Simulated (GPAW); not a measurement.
# NbC (Niobocarbide) (Fm-3m) in GPAW: further runs

The runs below take NbC (Niobocarbide) through single point, relaxation of cell and atoms, with PBE, PBE+D3(BJ).

All numbers are computed with GPAW 26.7.0; they aren't measurements. Logs are shortened: lines on timing, memory, paths and dates and some standing lists are left out, and cuts for length are marked. The log counts tension as positive stress, the text compression.

### Step 1. The structure

It takes space group Fm-3m (No. 225, cubic). The conventional cell has a = 4.469 Å, b = 4.469 Å, c = 4.469 Å, α = 90.00°, β = 90.00°, γ = 90.00°. Nb (site symmetry m-3m) is surrounded by 6 C at 2.23 Å. Around C (site symmetry m-3m) lie 6 Nb at 2.23 Å.

### Step 2. Single point, PBE

run.py

```python
from ase.dft.bandgap import bandgap
from ase.io import read, write
from ase.units import GPa
from gpaw import GPAW, PW

atoms = read('NbC.xyz')

calc = GPAW(mode=PW(800),
            xc='PBE',
            kpts={'size': (10, 10, 10), 'gamma': True},
            occupations={'name': 'methfessel-paxton', 'order': 0, 'width': 0.026000000000000002},
            nbands=19,
            convergence={'density': 1e-05, 'energy': 1e-05},
            maxiter=150,
            txt='gpaw.txt')
atoms.calc = calc
energy = atoms.get_potential_energy()
forces = atoms.get_forces()
stress = atoms.get_stress()
calc.write('gs.gpw')
write('result.traj', atoms)
print(f'Energy: {energy:.6f} eV')
print('Forces (eV/A):')
print(forces.round(4))
print('Stress (GPa):', (stress / GPa).round(3))
print('Fermi level:', round(calc.get_fermi_level(), 4), 'eV')
print(f'Gap: {bandgap(calc)[0]:.4f} eV, direct: {bandgap(calc, direct=True)[0]:.4f} eV')
```

NbC.xyz

```xyz
2
Lattice="0.0000000000 2.2345500000 2.2345500000 2.2345500000 0.0000000000 2.2345500000 2.2345500000 2.2345500000 0.0000000000" Properties=species:S:1:pos:R:3 pbc="T T T"
Nb     0.0000000000      0.0000000000      0.0000000000
C      2.2345500000      2.2345500000      2.2345500000
```

Potentials or basis: GPAW PAW data sets (gpaw-data 1.2.1), pw.

Started as:

```bash
OMP_NUM_THREADS=1 python run.py
```

gpaw.txt:

```text
__  _  _
 | _ |_)|_||  |
 |__||  | ||/\| - 26.7.0

Input parameters:
  mode=PW(ecut=800.0),
  convergence={'density': 1e-05, 'energy': 1e-05},
  kpts=MonkhorstPack(size=(10, 10, 10), gamma=True),
  maxiter=150,
  nbands=19,
  occupations=Occupations(name='methfessel-paxton', order=0, width=0.026000000000000002),
  xc=XC(name='PBE')

Diagonalizing LCAO Hamiltonian
Converting LCAO to pw mode

              C

       Nb

Atoms  # Å, Bohr magnetons
|   | symbol |        x |        y |        z |    initial magnetic moments |
|---|--------|----------|----------|----------|-----------------------------|
| 0 |     Nb | 0.000000 | 0.000000 | 0.000000 | ( 0.0000,  0.0000,  0.0000) |
| 1 |      C | 2.234550 | 2.234550 | 2.234550 | ( 0.0000,  0.0000,  0.0000) |

Unit cell  # Å
| periodic |        x |        y |        z |  lengths |    angles |
|----------|----------|----------|----------|----------|-----------|
|      yes | 0.000000 | 2.234550 | 2.234550 | 3.160131 | 60.000000 |
|      yes | 2.234550 | 0.000000 | 2.234550 | 3.160131 | 60.000000 |
|      yes | 2.234550 | 2.234550 | 0.000000 | 3.160131 | 60.000000 |

Number of symmetries: 48
Symmetry operations  # r_c * U_cc + t_c -> r_c
|    | kind |            matrix            |
|----|------|------------------------------|
|  0 |  σ   |  1, 0, 0,  1, 0,-1,  1,-1, 0 |
|  1 |  C2  |  1, 0, 0,  1,-1, 0,  1, 0,-1 |
|  2 |  E   |  1, 0, 0,  0, 1, 0,  0, 0, 1 |
|  3 |  σ   |  1, 0, 0,  0, 0, 1,  0, 1, 0 |
|  4 |  C4  |  1, 0,-1,  1, 0, 0,  1,-1, 0 |
|  5 |  S6  |  1, 0,-1,  1,-1, 0,  1, 0, 0 |
|  6 |  σ   |  1, 0,-1,  0, 1,-1,  0, 0,-1 |
|  7 |  C3  |  1, 0,-1,  0, 0,-1,  0, 1,-1 |
|  8 |  S6  |  1,-1, 0,  1, 0, 0,  1, 0,-1 |
|  9 |  C4  |  1,-1, 0,  1, 0,-1,  1, 0, 0 |
| 10 |  C3  |  1,-1, 0,  0,-1, 1,  0,-1, 0 |
| 11 |  σ   |  1,-1, 0,  0,-1, 0,  0,-1, 1 |
| 12 |  σ   |  0, 1, 0,  1, 0, 0,  0, 0, 1 |
| 13 |  C4  |  0, 1, 0,  0, 1,-1, -1, 1, 0 |
| 14 |  C3  |  0, 1, 0,  0, 0, 1,  1, 0, 0 |
| 15 |  S6  |  0, 1, 0, -1, 1, 0,  0, 1,-1 |
| 16 |  C2  |  0, 1,-1,  1, 0,-1,  0, 0,-1 |
| 17 |  σ   |  0, 1,-1,  0, 1, 0, -1, 1, 0 |
| 18 |  S4  |  0, 1,-1,  0, 0,-1,  1, 0,-1 |
| 19 |  C4  |  0, 1,-1, -1, 1, 0,  0, 1, 0 |
| 20 |  C3  |  0, 0, 1,  1, 0, 0,  0, 1, 0 |
| 21 |  σ   |  0, 0, 1,  0, 1, 0,  1, 0, 0 |
| 22 |  S6  |  0, 0, 1,  0,-1, 1, -1, 0, 1 |
| 23 |  C4  |  0, 0, 1, -1, 0, 1,  0,-1, 1 |
| 24 |  S4  |  0, 0,-1,  1, 0,-1,  0, 1,-1 |
| 25 |  C3  |  0, 0,-1,  0, 1,-1,  1, 0,-1 |
| 26 |  C2  |  0, 0,-1,  0,-1, 0, -1, 0, 0 |
| 27 |  S6  |  0, 0,-1, -1, 0, 0,  0,-1, 0 |
| 28 |  S4  |  0,-1, 1,  1,-1, 0,  0,-1, 0 |
| 29 |  C4  |  0,-1, 1,  0, 0, 1, -1, 0, 1 |
| 30 |  C2  |  0,-1, 1,  0,-1, 0,  1,-1, 0 |
| 31 |  σ   |  0,-1, 1, -1, 0, 1,  0, 0, 1 |
| 32 |  C3  |  0,-1, 0,  1,-1, 0,  0,-1, 1 |
| 33 |  S6  |  0,-1, 0,  0, 0,-1, -1, 0, 0 |
| 34 |  S4  |  0,-1, 0,  0,-1, 1,  1,-1, 0 |
| 35 |  C2  |  0,-1, 0, -1, 0, 0,  0, 0,-1 |
| 36 |  C2  | -1, 1, 0,  0, 1, 0,  0, 1,-1 |
| 37 |  S6  | -1, 1, 0,  0, 1,-1,  0, 1, 0 |
| 38 |  S4  | -1, 1, 0, -1, 0, 1, -1, 0, 0 |
| 39 |  C3  | -1, 1, 0, -1, 0, 0, -1, 0, 1 |
| 40 |  S6  | -1, 0, 1,  0, 0, 1,  0,-1, 1 |
| 41 |  C2  | -1, 0, 1,  0,-1, 1,  0, 0, 1 |
| 42 |  C3  | -1, 0, 1, -1, 1, 0, -1, 0, 0 |
| 43 |  S4  | -1, 0, 1, -1, 0, 0, -1, 1, 0 |
| 44 |  C2  | -1, 0, 0,  0, 0,-1,  0,-1, 0 |
| 45 |  i   | -1, 0, 0,  0,-1, 0,  0, 0,-1 |
| 46 |  σ   | -1, 0, 0, -1, 1, 0, -1, 0, 1 |
| 47 |  C2  | -1, 0, 0, -1, 0, 1, -1, 1, 0 |

BZ-sampling:
  Number of BZ points: 1000
  Number of IBZ points: 47

  Monkhorst-Pack size: [10, 10, 10]
  Monkhorst-Pack shift: [0.05, 0.05, 0.05]

K-points  # in reciprocal-cell coordinates
|     |                                coordinates |     weight |
|-----|--------------------------------------------|------------|
|   0 | (  0.00000000,   0.00000000,   0.00000000) | 0.00100000 |
|   1 | (  0.10000000,   0.10000000,   0.00000000) | 0.00600000 |
|   2 | (  0.10000000,   0.10000000,   0.10000000) | 0.00800000 |
|   3 | (  0.20000000,   0.10000000,   0.10000000) | 0.01200000 |
|   4 | (  0.20000000,   0.20000000,   0.00000000) | 0.00600000 |
|   5 | (  0.20000000,   0.20000000,   0.10000000) | 0.02400000 |
|   6 | (  0.20000000,   0.20000000,   0.20000000) | 0.00800000 |
|   7 | (  0.30000000,   0.20000000,   0.10000000) | 0.02400000 |
|   8 | (  0.30000000,   0.20000000,   0.20000000) | 0.02400000 |
|   9 | (  0.30000000,   0.30000000,   0.00000000) | 0.00600000 |
| ... |                                            |            |
|  46 | (  0.50000000,   0.50000000,   0.50000000) | 0.00400000 |

Plane wave coefficients: 1167
Cutoff: 800.0 eV

Spin-components: 1 (collinear spins)
Bands:           19
Projectors:      11
Spin-degeneracy: 2
Datatype:        complex128

Parallelization:
  kpt:    1
  domain: 1
  band:   1

Density:
  Valence electrons: 17.0
  Components: 1
  Grid points: [21 21 21]
  Charge: 0.0  # |e|

Potential:
  Grid points: [21 21 21]

species:
  Nb:
    name:    Niobium
    Z:       41.0
    valence: 13
    core:    28
    charge:  0.0  # [|e|]
    compensation charges:
      type: gauss
      rc: 0.40  # [Å]
      lmax: 2
    cutoffs:
      filter: 2.35  # [Å]
      core: 1.51  # [Å]
    projectors
    | kind |    occ | energy [eV] | rcut [Å] |
    |------|--------|-------------|----------|
    |   4s |  2.000 |     -58.361 |    1.323 |
    |   5s |  1.000 |      -3.980 |    1.323 |
    |   4p |  6.000 |     -34.526 |    1.323 |
    |   5p |  0.000 |      -1.111 |    1.323 |
    |   4d |  4.000 |      -3.041 |    1.244 |
    |    d |        |      24.171 |    1.244 |

    Using partial waves for Nb as LCAO basis

  C:
    name:    Carbon
    Z:       6.0
    valence: 4
    core:    2
    charge:  0.0  # [|e|]
    compensation charges:
      type: gauss
      rc: 0.20  # [Å]
      lmax: 2
    cutoffs:
      filter: 1.14  # [Å]
      core: 1.14  # [Å]
    projectors
    | kind |    occ | energy [eV] | rcut [Å] |
    |------|--------|-------------|----------|
    |   2s |  2.000 |     -13.751 |    0.635 |
    |   2p |  2.000 |      -5.284 |    0.635 |
    |    s |        |      13.461 |    0.635 |
    |    p |        |      21.927 |    0.635 |
    |    d |        |       0.000 |    0.635 |

    Using partial waves for C as LCAO basis

Reference energy: -104933.775905  # eV

eigensolver:
  PPCG
  Converge bands: occupied
  niter=2

density mixing:
  MSR1-Mixer
  Pratt-step length: 0.05
  Maximum mixing coefficient: 0.75
  Old densities: 10
  SVD Regularization: 0.005
  Good broyden scale: 1.0
  Trust region scale: 1.0
  Backstep threshold: 4.0
  History deletion threshold: 6.0
  Fourier metric: weight=20.0, sigma=0.015

occupation numbers:
  Methfessel-Paxton:
    width: 0.0260  # eV
    order: 0

poisson solver:
  ecut: 6400.0  # eV

xc functional:
  name: PBE with 2 nearest neighbor stencil

convergence criteria:
[... 6 lines left out ...]
|iter     | |      energy | eigst |  dens |
|---------|-|-------------|-------|-------|
|iter:   1| |  -24.597122 | +0.09 |       |
|iter:   2| |  -23.432929 | -2.17 | -0.73 |
|iter:   3| |  -20.763337 | -1.09 | -0.80 |
|iter:   4| |  -20.734073 | -2.76 | -1.57 |
|iter:   5| |  -20.735389 | -2.92 | -1.82 |
|iter:   6| |  -20.734599 | -4.53 | -2.60 |
|iter:   7| |  -20.734622 | -6.28 | -3.21 |
|iter:   8| |  -20.734623c| -7.25 | -3.93 |
|iter:   9| |  -20.734623c| -7.86c| -5.04c|

Converged in 9 steps
Energy contributions relative to reference atoms: (reference = -104933.775905)

Energy contributions:
  Kinetic:           8.871014
  Coulomb:         -14.489044
  Zero:             -0.102670
  External:          0.000000
  Xc:              -15.013740
  Entropy:          -0.000364
  Spinorbit:         0.000000
  ----------------------------
  Free energy:     -20.734804
  Extrapolated:    -20.734623

dipole moment: (-16.369291, -16.369291, -16.369291)  # |e|*Ang

Fermi level: 13.141
Eigenvalues  # (at kpt = [0.000, 0.000, 0.000])
| band index |      eig [eV] | occ [0-2] |
|------------|---------------|-----------|
|          0 |       -42.484 |     2.000 |
|        ... |               |           |
|          3 |       -18.233 |     2.000 |
|          4 |        -0.132 |     2.000 |
|          5 |        11.984 |     2.000 |
|          6 |        11.984 |     2.000 |
|          7 |        11.984 |     2.000 |
|          8 |        13.078 |     1.999 |
[... 8 lines left out ...]
|         17 |        35.428 |     0.000 |
|         18 |        39.704 |     0.000 |

No gap
No difference between direct/indirect transitions

Forces  # eV/Ang
|       x |        y |        z |
|---------|----------|----------|
| 0.00000 |  0.00000 |  0.00000 |  # Nb   0
| 0.00000 | -0.00000 | -0.00000 |  # C    1

Stress tensor  # eV/Ang^3
|         x |         y |         z |
|-----------|-----------|-----------|
| -0.009925 |  0.000000 |  0.000000 |
|  0.000000 | -0.009925 | -0.000000 |
|  0.000000 | -0.000000 | -0.009925 |

# Writing to gs.gpw (mode='')
```

stdout:

```text
Energy: -20.734623 eV
Forces (eV/A):
[[ 0.  0.  0.]
 [ 0. -0. -0.]]
Stress (GPa): [-1.59 -1.59 -1.59 -0.    0.    0.  ]
Fermi level: 13.1408 eV
Gap: 0.0000 eV, direct: 0.0000 eV
```

It took 23 s on 1 thread of Arm Neoverse V1, shared host; peak memory 0.18 GiB.

What came out:

```yaml
Free_energy: -20.7348 eV
Pressure: 1.6 GPa
Band_gap_on_the_k_mesh: none (metal or under the smearing width)
```

### Step 3. Single point, PBE

Changes to run.py since step 2:

```diff
@@ -5,3 +5,3 @@
 
-atoms = read('NbC.xyz')
+atoms = read('POSCAR')
 
@@ -10,3 +10,3 @@
             kpts={'size': (10, 10, 10), 'gamma': True},
-            occupations={'name': 'methfessel-paxton', 'order': 0, 'width': 0.026000000000000002},
+            occupations={'name': 'methfessel-paxton', 'order': 0, 'width': 0.027000000000000003},
             nbands=19,
```

POSCAR

```
NbC
1.0
    0.0000000000      2.2345500000      2.2345500000
    2.2345500000      0.0000000000      2.2345500000
    2.2345500000      2.2345500000      0.0000000000
Nb C
1 1
Direct
    0.0000000000      0.0000000000      0.0000000000
    0.5000000000      0.5000000000      0.5000000000
```

Potentials or basis: GPAW PAW data sets (gpaw-data 1.2.1), pw.

Started as:

```bash
OMP_NUM_THREADS=1 python run.py
```

Wall time 22 s (1 thread of Arm Neoverse V1, shared host); peak memory 0.19 GiB.

It converged, with:

| Item | Value |
| --- | --- |
| Free energy | -20.7348 eV |
| Pressure | 1.6 GPa |
| Band gap on the k mesh | none (metal or under the smearing width) |

Levels at points of the mesh, in eV from the Fermi level:
| k point | band 5 | band 6 | band 7 | band 8 | band 9 | band 10 | band 11 | band 12 | band 13 | band 14 |
| --- | --- | --- | --- | --- | --- | --- | --- | --- | --- | --- |
| (0.00, 0.00, 0.00) | -13.27 | -1.16 | -1.16 | -1.16 | -0.06 | -0.06 | -0.06 | 0.51 | 0.51 | 7.76 |
| (0.50, 0.50, 0.00) | -11.92 | -4.01 | -3.71 | -1.16 | -1.16 | 2.14 | 3.37 | 3.37 | 6.62 | 10.20 |
| (0.50, 0.50, 0.50) | -9.64 | -7.38 | -4.95 | -4.95 | 2.28 | 2.28 | 3.72 | 5.96 | 9.06 | 9.06 |

### Step 4. Single point, PBE

Changes to run.py since step 3:

```diff
@@ -2,6 +2,7 @@
 from ase.io import read, write
-from ase.units import GPa
+from ase.units import Bohr, GPa
 from gpaw import GPAW, PW
+from gpaw.elf import elf_from_dft_calculation
 
-atoms = read('POSCAR')
+atoms = read('NbC.xyz')
 
@@ -10,3 +11,3 @@
             kpts={'size': (10, 10, 10), 'gamma': True},
-            occupations={'name': 'methfessel-paxton', 'order': 0, 'width': 0.027000000000000003},
+            occupations={'name': 'methfessel-paxton', 'order': 0, 'width': 0.028000000000000004},
             nbands=19,
@@ -27 +28,6 @@
 print(f'Gap: {bandgap(calc)[0]:.4f} eV, direct: {bandgap(calc, direct=True)[0]:.4f} eV')
+
+# fields on the real-space grid
+write('density.cube', atoms, data=calc.get_pseudo_density() * Bohr**3)
+write('potential.cube', atoms, data=calc.get_electrostatic_potential())
+write('elf.cube', atoms, data=elf_from_dft_calculation(calc).data)
```

NbC.xyz is that of step 2.

Started as:

```bash
OMP_NUM_THREADS=1 python run.py
```

It took 23 s on 1 thread of Arm Neoverse V1, shared host; peak memory 0.18 GiB.

It converged, with:

```
Free energy            : -20.7348 eV
Pressure               : 1.6 GPa
Band gap on the k mesh : none (metal or under the smearing width)
```

Levels at points of the mesh, in eV from the Fermi level:
| k point | band 6 | band 7 | band 8 | band 9 | band 10 | band 11 | band 12 | band 13 |
| --- | --- | --- | --- | --- | --- | --- | --- | --- |
| (0.00, 0.00, 0.00) | -1.16 | -1.16 | -1.16 | -0.06 | -0.06 | -0.06 | 0.51 | 0.51 |
| (0.50, 0.50, 0.00) | -4.01 | -3.71 | -1.16 | -1.16 | 2.14 | 3.37 | 3.37 | 6.62 |
| (0.50, 0.50, 0.50) | -7.38 | -4.95 | -4.95 | 2.28 | 2.28 | 3.71 | 5.96 | 9.06 |

### Step 5. Relaxation of cell and atoms, PBE+D3(BJ)

run.py

```python
from ase import Atoms
from ase.calculators.mixing import SumCalculator
from ase.filters import FrechetCellFilter
from ase.io import write
from ase.optimize import BFGS
from dftd3.ase import DFTD3
from gpaw import GPAW, PW

atoms = Atoms(['Nb', 'C'],
              cell=[[0.0, 2.23455, 2.23455],
                    [2.23455, 0.0, 2.23455],
                    [2.23455, 2.23455, 0.0]],
              scaled_positions=[[0.0, 0.0, 0.0],
                                [0.5, 0.5, 0.5]],
              pbc=True)

calc = GPAW(mode=PW(800),
            xc='PBE',
            kpts={'size': (10, 10, 10), 'gamma': True},
            occupations={'name': 'fermi-dirac', 'width': 0.05},
            nbands=19,
            convergence={'density': 1e-05, 'forces': 0.0001},
            maxiter=150,
            txt='gpaw.txt')
atoms.calc = SumCalculator([calc, DFTD3(method='pbe', damping='d3bj')])
opt = BFGS(FrechetCellFilter(atoms), trajectory='relax.traj', logfile='-')
done = opt.run(fmax=0.02, steps=60)
calc.write('gs.gpw')
write('result.traj', atoms)
print('Converged:', done)
print('Cell:', atoms.cell.cellpar().round(4))
print('Volume:', round(atoms.get_volume(), 4))
print(atoms.get_scaled_positions().round(5))
```

Started as:

```bash
OMP_NUM_THREADS=1 python run.py
```

It took 62 s on 1 thread of Arm Neoverse V1, shared host; peak memory 0.24 GiB.

Results (log left out):

- Free energy: -21.7216 eV
- Relaxed volume: 10.95 Å³/atom
- Relaxed cell: a = 3.140 Å, b = 3.140 Å, c = 3.140 Å, α = 60.00°, β = 60.00°, γ = 60.00°
- Space group after relaxing (to 0.05 Å): Fm-3m (No. 225)
- Energy gained by relaxing: 3.4 meV/atom
- Ionic steps: 3
- Pressure after relaxing: 0.1 GPa
- Band gap on the k mesh: none (metal or under the smearing width)
- Dispersion energy per atom: -0.499 eV

The path:
| step | energy change (eV) | largest force (eV/Å) | pressure (GPa) | volume (Å³) |
| --- | --- | --- | --- | --- |
| 1 | 0.0000 | 0.0000 | -5.68 | 22.32 |
| 2 | -0.0050 | 0.0000 | -3.14 | 22.13 |
| 3 | -0.0069 | 0.0000 | 0.07 | 21.90 |

Final structure:
```xyz
2
Lattice="0.0000 2.2206 2.2206 2.2206 0.0000 2.2206 2.2206 2.2206 0.0000" Properties=species:S:1:pos:R:3 pbc="T T T"
Nb    0.0000    0.0000    0.0000
C     2.2206    2.2206    2.2206
```

Levels at points of the mesh, in eV from the Fermi level:
| k point | band 6 | band 7 | band 8 | band 9 | band 10 | band 11 | band 12 | band 13 |
| --- | --- | --- | --- | --- | --- | --- | --- | --- |
| (0.00, 0.00, 0.00) | -1.28 | -1.28 | -1.28 | -0.16 | -0.16 | -0.16 | 0.44 | 0.44 |
| (0.50, 0.50, 0.00) | -4.20 | -3.79 | -1.25 | -1.25 | 2.12 | 3.39 | 3.39 | 6.76 |
| (0.50, 0.50, 0.50) | -7.58 | -5.14 | -5.14 | 2.26 | 2.26 | 3.73 | 5.93 | 9.19 |

Caveat: the real-space grid changes only in steps as the cell moves; pairwise dispersion overbinds metals, which lowers pressure and volume.

### Step 6. The runs side by side

```tsv
task	level	cell	smearing	optimizer	fmax	max steps	convergence	gap on the mesh (eV)	pressure (GPa)
single point	PBE	as given	gaussian 0.026 eV	-	-	-	-	none	1.6
single point	PBE	as given	gaussian 0.027 eV	-	-	-	-	none	1.6
single point	PBE	as given	gaussian 0.028 eV	-	-	-	-	none	1.6
relaxation of cell and atoms	PBE+D3(BJ)	relaxed	fermi-dirac 0.05 eV	BFGS	0.02 eV/Å	60	density=1e-05 forces=0.0001	none	0.1
```

Alike in all rows: potentials or basis GPAW PAW data sets (gpaw-data 1.2.1), pw; no spin polarisation; k mesh 10 × 10 × 10; cutoff (eV) 800.

Every run on the cell as given and a fine mesh finds a metal.

Caveats: the real-space grid changes only in steps as the cell moves (some runs); pairwise dispersion overbinds metals, which lowers pressure and volume (some runs).

Total energies depend on the potentials used, so only differences within one code and one set of settings carry meaning.
